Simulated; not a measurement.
# ThSi2 (P6/mmm): a series of runs

One crystal, ThSi2, is run at these levels: RPBE, revPBE, BLYP; tasks: relaxation of cell and atoms.

Program: an electronic-structure code. These are calculated values, not measurements. Logs are shortened: lines on timing, memory, paths and dates and some standing lists are left out, and cuts for length are marked.

## (1) The crystal as given

The structure is hexagonal, space group P6/mmm (No. 191). Conventional cell: a = 3.985 Å, b = 3.985 Å, c = 4.220 Å, α = 90.00°, β = 90.00°, γ = 120.00°. Th (site symmetry 6/mmm) is surrounded by 12 Si at 3.12 Å. Around Si (site symmetry -6m2) lie 3 Si at 2.30 Å.

## (2) Relaxation of cell and atoms, RPBE

Input file input.yaml:

```yaml
crystal:
  lattice:
    - [3.985, 0.0, 0.0]
    - [-1.9925, 3.4511112341, 0.0]
    - [0.0, 0.0, 4.22]
  atoms:
    - { symbol: Th, position: [0.0, 0.0, 0.0] }
    - { symbol: Si, position: [0.6666666667, 0.3333333333, 0.5] }
    - { symbol: Si, position: [0.3333333333, 0.6666666667, 0.5] }
kpoints:
  mp_grid: { grid: [8, 8, 6] }
scf:
  occupations: { method: fermi_dirac, width: 0.05 }
hamiltonian:
  xc: rpbe
  pseudopotentials: { kind: all_electron, lapw: { basis_error: 0.002 } }
output:
  forces: true
  stress: true
relax:
  f_tol: 0.005
  max_steps: 60
  cell: {}
```

Potentials or basis: all-electron LAPW, scalar-relativistic.

Launch:

```bash
dft run input.yaml --threads 4 --pin off --max-ram 12288MiB --backend cpu --events-out ev --progress --plain --runs-dir out
```

What it wrote:

```text
Warning: RAYON_NUM_THREADS=4 ignored (pool sized by the plan → 4); use --threads N
The last accepted step is kept in <dir> (removed where the run ends without a failure and the disk answers)
LAPW: plane waves up to 7.790 Å⁻¹, error target 2.0e-3 eV per atom; small_component_spin mean_spin; Si in spheres of 1.116 Å, 12 of its electrons in bands, Dirac shells []; Th in spheres of 1.378 Å, 44 of its electrons in bands, Dirac shells [] (how accurate: hamiltonian.pseudopotentials.lapw.basis_error, Limitations)
Engine: dft, x86_64-unknown-linux-gnu
Pseudopotentials: kind: all_electron
Pseudopotential: Th, LAPW, valence charge 44, lapw/all_electron/scalar/gaussian/Th, Koelling and Harmon's equation, gaussian nucleus
Pseudopotential: Si, LAPW, valence charge 12, lapw/all_electron/scalar/gaussian/Si, Koelling and Harmon's equation, gaussian nucleus
Functional definition: RPBE
  parameter kappa = 0.804
  parameter beta = 0.06672455060314922
  exchange = rpbe_x(kappa = kappa, mu = beta*pi^2/3)
  correlation = pbe_c(beta = beta)
Crystal: 3 atoms, lattice volume = 58.036 Å³
Basis set: ecut = 231.221168196709 eV, 455 PW (Γ), exchange–correlation at level 2
Bands: 41, of which v1, the nominal top of the filled ones, is band 34 counted from 1 (33 counted from 0)
Symmetry: 24 space group operations
Space group: P6/mmm (ITA 191), of the structure as read, at distance tolerance 3.9e-5 Å
k-points: 40 of 384
Non-local potential: Th, projectors of the file, none
Non-local potential: Si, projectors of the file, none
Initial density: superposition of atomic densities (chi_scale 0.1, normalization cell, long waves kept (reshape's long-wave potential 0.00 eV rms))
Initial wavefunctions: plane waves of lowest kinetic energy (no species holds an atomic orbital)
Functional: x = rpbe, c = pbe(β = 0.06672455060314922)
iter 1 solved again at ethr=5.97e-4 eV; its pass at ethr=1.00e-1 eV (dr2=4.06e-1 eV) is discarded
SCF iter   1: F=—  HF=-735113.424119 eV  |F-HF|=—  |Δ(HF+E_count)|=         —  Δρ=2.02e-2  dr2=4.08e-1  ethr=5.97e-4  ⟨swp⟩=2.2  Hψ=10430  notcnv=0
preconditioner: auto → Kerker (q_TF=auto, 2.801 Å⁻¹)  [metal: Δε(μ)=0.003 eV  Ē_g=11.042 eV  σ=0.050 eV  W_gap=0.01  n_scr=20 (ndim 8)  ℏωp=20.7 eV  f_vac=0.000  D(μ)=1.77/eV (n_scr^D=8)]
SCF iter   2: F=—  HF=-735113.396188 eV  |F-HF|=—  |Δ(HF+E_count)|=   2.79e-2  Δρ=1.54e-2  dr2=3.18e-1  ethr=5.97e-4  ⟨swp⟩=2.0  Hψ=5017  notcnv=0
iter 3 solved again at ethr=5.26e-6 eV; its pass at ethr=4.67e-4 eV (dr2=3.58e-3 eV) is discarded
SCF iter   3: F=—  HF=-735113.340694 eV  |F-HF|=—  |Δ(HF+E_count)|=   5.55e-2  Δρ=2.34e-3  dr2=3.55e-3  ethr=5.26e-6  ⟨swp⟩=2.6  Hψ=8246  notcnv=0
SCF iter   4: F=—  HF=-735113.331311 eV  |F-HF|=—  |Δ(HF+E_count)|=   9.38e-3  Δρ=1.47e-3  dr2=8.65e-4  ethr=5.22e-6  ⟨swp⟩=3.0  Hψ=5170  notcnv=0
SCF iter   5: F=—  HF=-735113.331405 eV  |F-HF|=—  |Δ(HF+E_count)|=         —  Δρ=5.01e-4  dr2=2.36e-4  ethr=1.27e-6  ⟨swp⟩=3.0  Hψ=4918  notcnv=0
[... 42 lines left out ...]
SCF iter   2: F=—  HF=-735113.482539 eV  |F-HF|=—  |Δ(HF+E_count)|=   3.57e-6  Δρ=9.15e-5  dr2=8.36e-6  ethr=2.66e-8  ⟨swp⟩=2.0  Hψ=4782  notcnv=0
iter 3 solved again at ethr=4.81e-10 eV; its pass at ethr=1.23e-8 eV (dr2=3.27e-7 eV) is discarded
SCF iter   3: F=—  HF=-735113.482538 eV  |F-HF|=—  |Δ(HF+E_count)|=   1.90e-6  Δρ=1.64e-5  dr2=3.24e-7  ethr=4.81e-10  ⟨swp⟩=2.0  Hψ=8238  notcnv=0
SCF iter   4: F=-735113.482537 eV  HF=-735113.482537 eV  |F-HF|=3.26e-9  |Δ(HF+E_count)|=   6.22e-8  Δρ=2.70e-6  dr2=7.54e-9  ethr=4.76e-10  ⟨swp⟩=3.0  Hψ=4954  notcnv=0
SCF 4 converged in 4 iterations: F = -735113.482537 eV  dr2 = 7.54e-9
relax step   4: F+E_penalty+E_count = -735113.48253744 eV  Δ(F+E_penalty+E_count) = -1.154e-4 eV  max|allowed force component| = 4.626e-18 eV/Å  Δτ_max = 0.0000 Å  P = +0.025 GPa  Ω = 62.333 Å³  (4 SCF iters, accepted)
Basis set: ecut = 220.47048366105972 eV, 443 PW (Γ), exchange–correlation at level 2
iter 1 solved again at ethr=6.27e-11 eV; its pass at ethr=1.00e-1 eV (dr2=4.26e-8 eV) is discarded
SCF iter   1: F=—  HF=-735113.482608 eV  |F-HF|=—  |Δ(HF+E_count)|=         —  Δρ=2.09e-5  dr2=2.01e-8  ethr=6.27e-11  ⟨swp⟩=7.0  Hψ=13749  notcnv=0  reapply=34
SCF iter   2: F=-735113.482609 eV  HF=-735113.482608 eV  |F-HF|=5.27e-7  |Δ(HF+E_count)|=   5.37e-7  Δρ=1.11e-5  dr2=7.10e-9  ethr=2.95e-11  ⟨swp⟩=3.0  Hψ=5092  notcnv=0
SCF 5 converged in 2 iterations: F = -735113.482609 eV  dr2 = 7.10e-9
relax step   5: F+E_penalty+E_count = -735113.48260879 eV  Δ(F+E_penalty+E_count) = -7.135e-5 eV  max|allowed force component| = 2.891e-18 eV/Å  Δτ_max = 0.0000 Å  P = +0.025 GPa  Ω = 62.333 Å³  stress off target by 3.10e-2 GPa  SCF on the basis re-selected at this cell (its energy is not comparable with the rows above)  (2 SCF iters)
basis re-selected at this cell: Δ(F+E_penalty+E_count) = -7.135e-5 eV, ΔP = -0.000 GPa vs the last step (what re-selecting the basis moved, after the strain that the cell walked since its last selection, with what the two solves' SCF thresholds leave and, on support functions, any second-order correction that the steps lacked; it is no measure of the basis error at this ecutwfc). The dense FFT grid was sized anew with the basis: this SCF ran on 24×24×24 points, the steps before it on 20×20×24, so part of this shift can come from that change (see relax.cell in the input reference). This SCF's stress stands 3.10e-2 GPa from its target on what of the cell is left free (relax.cell.stress_tol is 5.00e-2 GPa) and its largest allowed force component is 2.89e-18 eV/Å (relax.f_tol is 5.00e-3 eV/Å): within both
SCF converged after 2 iterations
Free energy (F): -735113.482609 eV
Harris-Foulkes:  -735113.482608 eV  (|F-HF|=5.27e-7)
Internal energy: -735113.470680 eV  (E = F + TS)
E sigma→0 (E₀):  -735113.476644 eV
Entropy (-TS):   -0.011929 eV (-3.976 meV/atom)
Fermi energy:    16.533722 eV
--- Per-component energies (eV) ---
  E_band       = -7732.698376
  E_kinetic    = 874764.696700
  E_xc         = -13601.470750
  E_electrostatic = -1596276.696630  (all electrons and nuclei)
  E_smearing   = -0.011929  (= −TS)
  E_closure    = 0.000000  (closes the sum)
  E_atoms      = -735094.654510  (free atoms, spherical and without spin; not in F)
  Σ components = -735113.482609   (vs F -735113.482609, Δ=0.00e0)
  Basis errors (estimates in eV, not in F): energy 9.7e-4 per atom: plane waves 9.2e-4 (5.2e-4 summed), levels above the bands 3.7e-24, relativity 2.9e-8, radial functions 5.2e-5, core shells 2.2e-9; eigenvalues (radial functions only) 1.8e-6; not estimated: angular momenta, meshes, grids; target (lapw.basis_error) 2.0e-3; muffin-tin radii Si 1.143 Å, Th 1.411 Å
--- Forces (eV/Å), atoms counted from 1 ---
  atom   1  Th     0.00000000     0.00000000     0.00000000
  atom   2  Si    -0.00000000     0.00000000    -0.00000000
  atom   3  Si     0.00000000    -0.00000000     0.00000000
  max |Σ_I F_I| component: 2.31e-18 eV/Å
--- Stress (GPa, compression-positive) ---
        0.031028       0.000000      -0.000000
        0.000000       0.031028      -0.000000
       -0.000000      -0.000000       0.011550
  P = ⅓ Tr σ = 0.0245 GPa (0.245 kbar)
--- Relaxed structure (4 steps of the walk, 4 accepted, 1 SCFs on fresh bases) ---
  F+E_penalty+E_count = -735113.48260879 eV   max|allowed force component| = 2.891e-18 eV/Å   (the final SCF, on the basis selected at the relaxed cell)
  cell:  # Å, volume = 62.3326 Å³
    - [4.15167224598388, -7.40057847060005e-33, 1.1233020892875076e-33]
    - [-2.07583612299194, 3.595453633208837, -5.04427036088041e-34]
    - [1.1895444960552634e-33, 6.997320565030965e-35, 4.175790338648311]
  atoms:
    - { symbol: Th, position: [-9.252984510843092e-34, -1.6433001702947849e-34, -3.2944368572595385e-83] }
    - { symbol: Si, position: [0.6666666666666666, 0.3333333333333334, 0.5] }
    - { symbol: Si, position: [0.3333333333333334, 0.6666666666666669, 0.5] }
```

Run time: 18 s. Hardware: 4 threads of AMD EPYC 7R43 (Zen 3), shared host; peak memory 0.42 GiB.

Results:

```yaml
Free_energy: -735113.4826 eV
Relaxed_volume: 20.78 Å³/atom
Relaxed_cell: a = 4.152 Å, b = 4.152 Å, c = 4.176 Å, α = 90.00°, β = 90.00°, γ = 120.00°
Space_group_after_relaxing_to_0.05_Å: P6/mmm (No. 191)
Energy_gained_by_relaxing: 50.5 meV/atom
Ionic_steps: 5
Pressure_after_relaxing: 0.0 GPa
```

Step by step:
```
step  energy change (eV)  largest force (eV/Å)  volume (Å³)
   1              0.0000                0.0000        58.04
   2             -0.0910                0.0000        63.56
   3             -0.1514                0.0000        62.34
   4             -0.1515                0.0000        62.33
   5             -0.1516                0.0000        62.33
```

Final structure:
```xyz
3
Lattice="4.1517 0.0000 0.0000 -2.0758 3.5955 0.0000 0.0000 0.0000 4.1758" Properties=species:S:1:pos:R:3 pbc="T T T"
Th    0.0000    0.0000    0.0000
Si    2.0758    1.1985    2.0879
Si    0.0000    2.3970    2.0879
```

Caveat: spin-orbit coupling is left out, which moves the levels of the heavy elements. Zero-point motion and thermal expansion aren't in these numbers.

## (3) Relaxation of cell and atoms, revPBE

input.yaml, as its differences from that of step 2:

```diff
@@ -14,3 +14,3 @@
 hamiltonian:
-  xc: rpbe
+  xc: revpbe
   pseudopotentials: { kind: all_electron, lapw: { basis_error: 0.002 } }
```

Potentials or basis: all-electron LAPW, scalar-relativistic.

Launch:

```bash
dft run input.yaml --threads 4 --pin off --max-ram 12288MiB --backend cpu --events-out ev --progress --plain --runs-dir out
```

It took 21 s on 4 threads of AMD EPYC 7R43 (Zen 3), shared host; peak memory 0.41 GiB.

The run converged. Its results:

| Property | Result |
| --- | --- |
| Free energy | -735106.5509 eV |
| Relaxed volume | 20.69 Å³/atom |
| Relaxed cell | a = 4.146 Å, b = 4.146 Å, c = 4.170 Å, α = 90.00°, β = 90.00°, γ = 120.00° |
| Space group after relaxing (to 0.05 Å) | P6/mmm (No. 191) |
| Energy gained by relaxing | 46.3 meV/atom |
| Ionic steps | 5 |
| Pressure after relaxing | 0.0 GPa |

The path:
| step | energy change (eV) | largest force (eV/Å) | volume (Å³) |
| --- | --- | --- | --- |
| 1 | 0.0000 | 0.0000 | 58.04 |
| 2 | -0.0871 | 0.0000 | 63.12 |
| 3 | -0.1389 | 0.0000 | 62.06 |
| 4 | -0.1389 | 0.0000 | 62.07 |
| 5 | -0.1390 | 0.0000 | 62.07 |

Final structure:
```cif
data_structure
_symmetry_space_group_name_H-M 'P 1'
_symmetry_Int_Tables_number 1
_cell_length_a 4.1457
_cell_length_b 4.1457
_cell_length_c 4.1703
_cell_angle_alpha 90.000
_cell_angle_beta 90.000
_cell_angle_gamma 120.000
_cell_volume 62.07
loop_
_atom_site_label
_atom_site_type_symbol
_atom_site_fract_x
_atom_site_fract_y
_atom_site_fract_z
_atom_site_occupancy
Th1 Th 0.00000 0.00000 0.00000 1
Si1 Si 0.66667 0.33333 0.50000 1
Si2 Si 0.33333 0.66667 0.50000 1
```

Caveat: spin-orbit coupling is left out, which moves the levels of the heavy elements. revPBE gives volumes clearly too large for solids.

## (4) Relaxation of cell and atoms, BLYP

input.yaml, as its differences from that of step 3:

```diff
@@ -14,3 +14,3 @@
 hamiltonian:
-  xc: revpbe
+  xc: blyp
   pseudopotentials: { kind: all_electron, lapw: { basis_error: 0.002 } }
```

Launch:

```bash
dft run input.yaml --threads 4 --pin off --max-ram 12288MiB --backend cpu --events-out ev --progress --plain --runs-dir out
```

Run time: 19 s. Hardware: 4 threads of AMD EPYC 7R43 (Zen 3), shared host; peak memory 0.39 GiB.

It converged, with:

| Quantity | Value |
| --- | --- |
| Free energy | -735127.5536 eV |
| Relaxed volume | 21.67 Å³/atom |
| Relaxed cell | a = 4.207 Å, b = 4.207 Å, c = 4.241 Å, α = 90.00°, β = 90.00°, γ = 120.00° |
| Space group after relaxing (to 0.05 Å) | P6/mmm (No. 191) |
| Energy gained by relaxing | 94.4 meV/atom |
| Ionic steps | 6 |
| Pressure after relaxing | 0.0 GPa |

Step by step:
```tsv
step	energy change (eV)	largest force (eV/Å)	volume (Å³)
1	0.0000	0.0000	58.04
2	-0.2197	0.0000	64.77
3	-0.2818	0.0000	64.74
4	-0.2832	0.0000	64.90
5	-0.2832	0.0000	65.00
6	-0.2833	0.0000	65.00
```

Final structure:
```cif
data_structure
_symmetry_space_group_name_H-M 'P 1'
_symmetry_Int_Tables_number 1
_cell_length_a 4.2070
_cell_length_b 4.2070
_cell_length_c 4.2409
_cell_angle_alpha 90.000
_cell_angle_beta 90.000
_cell_angle_gamma 120.000
_cell_volume 65.00
loop_
_atom_site_label
_atom_site_type_symbol
_atom_site_fract_x
_atom_site_fract_y
_atom_site_fract_z
_atom_site_occupancy
Th1 Th 0.00000 0.00000 0.00000 1
Si1 Si 0.66667 0.33333 0.50000 1
Si2 Si 0.33333 0.66667 0.50000 1
```

Caveat: spin-orbit coupling is left out, which moves the levels of the heavy elements. Zero-point motion and thermal expansion aren't in these numbers.

## (5) The reference run

An earlier run on the cell as given: functional PBEsol; potentials or basis all-electron LAPW, scalar-relativistic; cutoff 235 eV (chosen from the basis error); basis error allowed 0.001 eV/atom; k mesh 8 × 8 × 6; occupations fermi-dirac, width 0.05 eV; no spin polarisation.

- Pressure: 3.5 GPa
- Band gap on the k mesh: none (metal or under the smearing width)

## (6) Summary

| task | level | cell | cutoff (eV) | basis error allowed | pressure (GPa) | relaxed volume (Å³/atom) |
| --- | --- | --- | --- | --- | --- | --- |
| relaxation of cell and atoms | RPBE | relaxed | - | 0.002 eV/atom | 0.0 | 20.78 |
| relaxation of cell and atoms | revPBE | relaxed | - | 0.002 eV/atom | 0.0 | 20.69 |
| relaxation of cell and atoms | BLYP | relaxed | - | 0.002 eV/atom | 0.0 | 21.67 |
| single point | PBEsol | as given | 235 | 0.001 eV/atom | 3.5 | - |

Alike in all rows: potentials or basis all-electron LAPW, scalar-relativistic; no spin polarisation; k mesh 8 × 8 × 6; smearing fermi-dirac 0.05 eV.

Caveats: spin-orbit coupling is left out, which moves the levels of the heavy elements.

Compare energies only between runs with the same functional and basis.
